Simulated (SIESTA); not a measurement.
Runs of SIESTA 5.4.2 on ZrO2. Symmetry: Fm-3m, No. 225, cubic system. The conventional cell has a = 5.090 Å, b = 5.090 Å, c = 5.090 Å, α = 90.00°, β = 90.00°, γ = 90.00°. Around Zr (site symmetry m-3m) lie 8 O at 2.20 Å. O (site symmetry -43m) is surrounded by 4 Zr at 2.20 Å. Measurements of this composition are mostly on another form, of space group No. 14.

| task | level | potentials or basis | cell | k mesh | wannier functions | bands left out below | projections | wannier mesh | gap on the mesh (eV) | pressure (GPa) |
| --- | --- | --- | --- | --- | --- | --- | --- | --- | --- | --- |
| band structure | PBE | PseudoDojo 0.4 standard (PBE files), DZP (energy shift 0.003 Ry; two zetas on semicore shells) | as given | 9 × 9 × 9 | - | - | - | - | (b) | 9.8 |
| band structure | LDA | PseudoDojo 0.4 standard (LDA files), DZP (energy shift 0.003 Ry; two zetas on semicore shells) | as given | 9 × 9 × 9 | - | - | - | - | 3.10 | (a) |
| Wannier functions | PBE | PseudoDojo 0.4 standard (PBE files), TZP (energy shift 0.003 Ry; two zetas on semicore shells) | cell strained at random at fixed volume | 7 × 7 × 7 | 12 | 0 | ["O:s", "O:p", "Zr:s", "Zr:p"] | 5 × 5 × 5 | 3.07 | 7.9 |
| band structure | PBEsol | PseudoDojo 0.4 standard (PBEsol files), DZP (energy shift 0.003 Ry; two zetas on semicore shells) | as given | 9 × 9 × 9 | - | - | - | - | 3.13 | 2.0 |

Alike in all rows: no spin polarisation; smearing fermi-dirac 0.05 eV; grid cutoff 800 Ry; energy shift 0.003 Ry.

Question: Fill in the values left out.

Answer: (a) -3.5; (b) 3.19.

Caveats: the basis of atomic orbitals isn't converged, which shifts pressures, moduli and gaps; an odd mesh through Γ misses points on the zone boundary, where band edges often lie (some runs).

A k mesh can miss the band edges, and the runs leave out spin-orbit coupling on Zr.

Timing: 4 timed runs behind this (inputs of 3 atoms) needed 54 s to 2.3 min of wall time each, on one thread of Arm Neoverse V1. Among them: LDA band structure, 54 s; PBEsol band structure, 57 s; PBE band structure, 58 s. This isn't a like-for-like benchmark. The hosts were shared, so the times are rough.
